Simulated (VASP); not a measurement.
# TlCl (Fm-3m) in VASP: further runs, part 2 of 2

VASP 6.6.1. Earlier steps stand in the parts before.

## (4) Single point, PBE+D3(BJ)

This run uses another cell than the first one, of 33.76 Å³/atom, 1.012 times its volume.

Contents of INCAR:

```
ALGO = Normal
EDIFF = 1E-7
ENCUT = 520
GGA = PE
ISIF = 2
ISMEAR = 0
IVDW = 12
LASPH = True
LCHARG = True
LELF = True
LREAL = False
LVHAR = True
LWAVE = False
NBANDS = 17
NELM = 60
PREC = Accurate
SIGMA = 0.02
```

Contents of KPOINTS:

```
k-points
0
Gamma
  8 8 8
```

Contents of POSCAR:

```
TlCl
1.0
    0.0000000000      3.2320587992      3.2320587992
    3.2320587992      0.0000000000      3.2320587992
    3.2320587992      3.2320587992      0.0000000000
Tl Cl
1 1
Direct
    0.0000000000      0.0000000000      0.0000000000
    0.5000000000      0.5000000000      0.5000000000
```

Potentials or basis: VASP PAW PBE potentials, release 64 (Tl_d, Cl).

The run is started by

```console
$ cat potpaw_PBE.64/Tl_d/POTCAR potpaw_PBE.64/Cl/POTCAR > POTCAR
$ mpirun -np 1 vasp_std > vasp.out
```

OUTCAR:

```text
EDIFF = 1E-7
   ENCUT = 520
   GGA = PE
   ISIF = 2
   ISMEAR = 0
   IVDW = 12
   LASPH = True
   LREAL = False
   NELM = 60
   PREC = Accurate
 IVDW          = 12

 ion  position               nearest neighbor table
   1  0.000  0.000  0.000-   2 3.23   2 3.23   2 3.23   2 3.23   2 3.23   2 3.23
   2  0.500  0.500  0.500-   1 3.23   1 3.23   1 3.23   1 3.23   1 3.23   1 3.23

  LATTYP: Found a face centered cubic cell.
 ALAT       =     6.4641175984

  Lattice vectors:

 A1 = (   0.0000000000,   3.2320587992,   3.2320587992)
 A2 = (   3.2320587992,   0.0000000000,   3.2320587992)
 A3 = (   3.2320587992,   3.2320587992,   0.0000000000)

Analysis of symmetry for initial positions (statically):
=====================================================================
 Subroutine PRICEL returns:
 Original cell was already a primitive cell.

 Routine SETGRP: Setting up the symmetry group for a
 face centered cubic supercell.

 Subroutine GETGRP returns: Found 48 space group operations
 (whereof 48 operations were pure point group operations)
 out of a pool of 48 trial point group operations.

The static configuration has the point symmetry O_h .

Analysis of symmetry for dynamics (positions and initial velocities):
=====================================================================
 Subroutine PRICEL returns:
 Original cell was already a primitive cell.

 Routine SETGRP: Setting up the symmetry group for a
 face centered cubic supercell.

 Subroutine GETGRP returns: Found 48 space group operations
 (whereof 48 operations were pure point group operations)
 out of a pool of 48 trial point group operations.

The dynamic configuration has the point symmetry O_h .

 Subroutine INISYM returns: Found 48 space group operations
 (whereof 48 operations are pure point group operations),
 and found     1 'primitive' translations

[... 114 lines left out ...]
     AMIX_MAG =   1.60;   BMIX_MAG =  1.00
  volume/ion in A,a.u.               =      33.76       227.84
  Fermi-wavevector in a.u.,A,eV,Ry     =   1.091262  2.062186 16.202526  1.190852
  Thomas-Fermi vector in A             =   2.227503
   LORBIT       =      0    0 simple, 1 ext, 2 COOP (PROOUT), +10 PAW based schemes
   GGA     = PE    functional components
   LHFCALC =     F    Hartree Fock is set to
   AEXX    =    0.0000 exact exchange contribution
   IVDW    =    12    specifies the selected vdW correction
   LEPSILON=     F    determine dielectric tensor
   LRPA    =     F    only Hartree local field effects (RPA)
 non-spin polarized calculation
 Gauss-broadening in eV      SIGMA  =   0.02
  energy-cutoff  :      520.00
  volume of cell :       67.53
 maximum number of plane-waves:      1840
 NGX is ok and might be reduce to    36
   NGX = 17   NGY = 17   NGZ = 17

 number of electron      20.0000002 magnetization

 Free energy of the ion-electron system (eV)
  ---------------------------------------------------
  ext. energy  EPLUGINS =         0.00000000
  ---------------------------------------------------
  free energy    TOTEN  =        -6.10625149 eV

  energy without entropy =       -6.10625149  energy(sigma->0) =       -6.10625149

 E-fermi :   1.5877     XC(G=0):  -8.1185

 val. band max:        1.4764179092   @ k =   0.5000   0.0000   0.0000
 cond. band min:       3.9422785996   @ k =   0.5000   0.0000   0.0000
 fundamental gap:      2.4658606904
 Fermi energy:         1.5876589542

 k-point     1 :       0.0000    0.0000    0.0000
  band No.  band energies     occupation
      1     -12.2766      2.00000
      2      -8.2694      2.00000
      3      -8.2694      2.00000
      4      -8.2694      2.00000
      5      -8.2472      2.00000
      6      -8.2472      2.00000
[... 457 lines left out ...]
      4      -8.2580      2.00000
      5      -8.2249      2.00000
      6      -8.2078      2.00000
[... 9 lines left out ...]
     16      13.6147      0.00000
     17      13.8222      0.00000

 [... further k-points ...]

------------------------ aborting loop because EDIFF is reached ----------------------------------------

 Edisp (eV)   -0.47473

 E8    (eV) :    -0.2193

  FORCE on cell =-STRESS in cart. coord.  units (eV):
  Direction    XX          YY          ZZ          XY          YZ          ZX
  --------------------------------------------------------------------------------------
  -------------------------------------------------------------------------------------
  Total      -0.04119    -0.04119    -0.04119     0.00000     0.00000     0.00000
  in kB      -0.97720    -0.97720    -0.97720     0.00000     0.00000     0.00000
  external pressure =       -0.98 kB  Pullay stress =        0.00 kB

 VOLUME and BASIS-vectors are now :
 -----------------------------------------------------------------------------
  energy-cutoff  :      520.00
  volume of cell :       67.53
      direct lattice vectors                 reciprocal lattice vectors
     0.000000000  3.232058799  3.232058799    -0.154700156  0.154700156  0.154700156
     3.232058799  0.000000000  3.232058799     0.154700156 -0.154700156  0.154700156
     3.232058799  3.232058799  0.000000000     0.154700156  0.154700156 -0.154700156

 POSITION                                       TOTAL-FORCE (eV/Angst)
 -----------------------------------------------------------------------------------
      0.00000      0.00000      0.00000         0.000000      0.000000      0.000000
      3.23206      3.23206      3.23206        -0.000000     -0.000000     -0.000000
 -----------------------------------------------------------------------------------
    total drift:                                0.000000      0.000000      0.000000

  FREE ENERGIE OF THE ION-ELECTRON SYSTEM (eV)
  ---------------------------------------------------
  free  energy   TOTEN  =        -6.5809775108 eV

  energy  without entropy=       -6.5809775108  energy(sigma->0) =       -6.58097751
```

OSZICAR:

```text
N       E                     dE             d eps       ncg     rms          rms(c)
DAV:   1     0.993670292248E+02    0.99367E+02   -0.97915E+03  1010   0.101E+03
DAV:   2    -0.191271615936E+01   -0.10128E+03   -0.97987E+02  1176   0.223E+02
DAV:   3    -0.646063345246E+01   -0.45479E+01   -0.45360E+01  1206   0.412E+01
DAV:   4    -0.649641817904E+01   -0.35785E-01   -0.35779E-01  1317   0.422E+00
DAV:   5    -0.649695183290E+01   -0.53365E-03   -0.53364E-03  1289   0.489E-01    0.330E+00
DAV:   6    -0.611422791908E+01    0.38272E+00   -0.79617E-01  1130   0.415E+00    0.206E+00
DAV:   7    -0.610021112833E+01    0.14017E-01   -0.17772E-01  1094   0.171E+00    0.125E+00
DAV:   8    -0.610696913827E+01   -0.67580E-02   -0.29266E-02  1076   0.108E+00    0.349E-01
DAV:   9    -0.610571365883E+01    0.12555E-02   -0.74084E-03  1176   0.403E-01    0.953E-02
DAV:  10    -0.610621205042E+01   -0.49839E-03   -0.90863E-04  1109   0.154E-01    0.182E-02
DAV:  11    -0.610625254657E+01   -0.40496E-04   -0.18727E-04  1212   0.649E-02    0.200E-02
DAV:  12    -0.610625150336E+01    0.10432E-05   -0.25315E-05  1192   0.309E-02    0.120E-02
DAV:  13    -0.610625128740E+01    0.21595E-06   -0.50670E-06  1356   0.111E-02    0.401E-03
DAV:  14    -0.610625149055E+01   -0.20315E-06   -0.65824E-07  1075   0.439E-03    0.496E-04
DAV:  15    -0.610625148529E+01    0.52621E-08   -0.75722E-08  1112   0.137E-03
   1 F= -.65809775E+01 E0= -.65809775E+01  d E =-.323390E-17
```

stdout:

```text
POSCAR found type information on POSCAR TlCl
 POSCAR found :  2 types and       2 ions
 scaLAPACK will be used
 LDA part: xc-table for (Slater+PW92), standard interpolation
 POSCAR, INCAR and KPOINTS ok, starting setup
 FFT: planning ... GRIDC
 FFT: planning ... GRID_SOFT
 FFT: planning ... GRID
 WAVECAR not read
 entering main loop
```

It took 49 s on 1 thread of Intel Xeon Platinum 8175M at 2.50GHz (Skylake/Cascade Lake), shared host; peak memory 0.22 GiB.

Results:

```
Free energy                : -6.5810 eV
Pressure                   : -0.1 GPa
Band gap on the k mesh     : 2.47 eV, direct
Dispersion energy per atom : -0.237 eV
```

Caveat: spin-orbit coupling is left out, which as a rule narrows the gap of such compounds by several tenths of an eV. A k mesh can miss the band edges.

## (5) Overview

| task | cell | k mesh | cutoff (eV) | smearing | target pressure | gap on the mesh (eV) | pressure (GPa) |
| --- | --- | --- | --- | --- | --- | --- | --- |
| single point | Fm-3m, 33.37 Å³/atom | 6 × 6 × 6 | 520 | gaussian 0.1 eV | - | 2.43 | 0.3 |
| relaxation of cell and atoms | relaxed to 32 GPa | 8 × 8 × 8 | 600 | gaussian 0.01 eV | 32 GPa | 0.36 | 32.0 |
| single point | Fm-3m, 33.76 Å³/atom | 8 × 8 × 8 | 520 | gaussian 0.02 eV | - | 2.47 | -0.1 |

Alike in all rows: level PBE+D3(BJ); potentials or basis VASP PAW PBE potentials, release 64 (Tl_d, Cl); no spin polarisation.

Caveats: spin-orbit coupling is left out, which as a rule narrows the gap of such compounds by several tenths of an eV; the cell is relaxed towards a set pressure, so the enthalpy falls and the energy may rise (some runs); the volume moved by over 15 % at a fixed basis, so the end points are rough (some runs).

Absolute energies hang on the potentials; compare differences alone.
